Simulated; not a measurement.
Level of theory: DFT PBE, scalar-relativistic, plane waves, PAW, and for the lanthanide a 4f-in-core norm-conserving potential. Settings: cutoff 690 eV, Γ-centred meshes spaced at most about 0.3 Å⁻¹, and about 0.25 Å⁻¹ or finer for metals (2π included), Gaussian smearing. No spin polarisation.

All energies are static (0 K, no zero-point motion).

Question: Which of these relaxed structures of Sm₂C₃ is the lowest in energy?
1.

```
Sm C
1.0
    -2.47041    2.47041    3.07104
     2.47041   -2.47041    3.07104
     2.47041    2.47041   -3.07104
Sm C
2 3
Direct
  0.50000 0.00000 0.50000
  0.00000 0.50000 0.50000
  0.77847 0.77847 0.00000
  0.22153 0.22153 0.00000
  0.00000 0.00000 0.00000
```

2.

```
Sm C
1.0
     3.41391    0.00000    0.00000
     0.00000    3.41391    0.00000
     0.00000    0.00000    8.18965
Sm C
2 3
Cartesian
  0.0000 0.0000 6.2729
  0.0000 0.0000 1.9167
  1.7070 1.7070 5.4249
  1.7070 1.7070 2.7647
  1.7070 1.7070 4.0948
```

Answer: 2. The other, cell 1, lies 58 meV/atom higher. Forms: cell 2 P4/mmm; cell 1 I4/mmm. Counting C atoms around Sm (those within 1.25 times the shortest such distance or 1.15 times the sum of covalent radii, 1.27 where that leaves under three; a plus sign parts nearer from farther groups): cell 2 has Sm 4; cell 1 has Sm 2+8. Cell 2 and cell 1 both hold C–C units of three or more atoms. Both come from invented guesses. The lowest form computed isn't among them: it has space group I-43d (No. 220), 15.1 Å³/atom, is reached from a Materials Project cell and lies 0.30 eV/atom below the best shown. Even the lowest of the cells shown lies +0.09 eV/atom against the elements.

Cells relaxed within their symmetry can be saddle points. Some candidate types were left out of the draw beforehand, so a known form may be missing.

The lanthanide is trivalent by construction, without f bands, f moments or other valences. The reference runs of the other elements, and any phases without the lanthanide, used 420 eV, which shifts energies against them by under 10 meV/atom. The lanthanide's reference is the lowest of its hcp, dhcp and fcc cells.
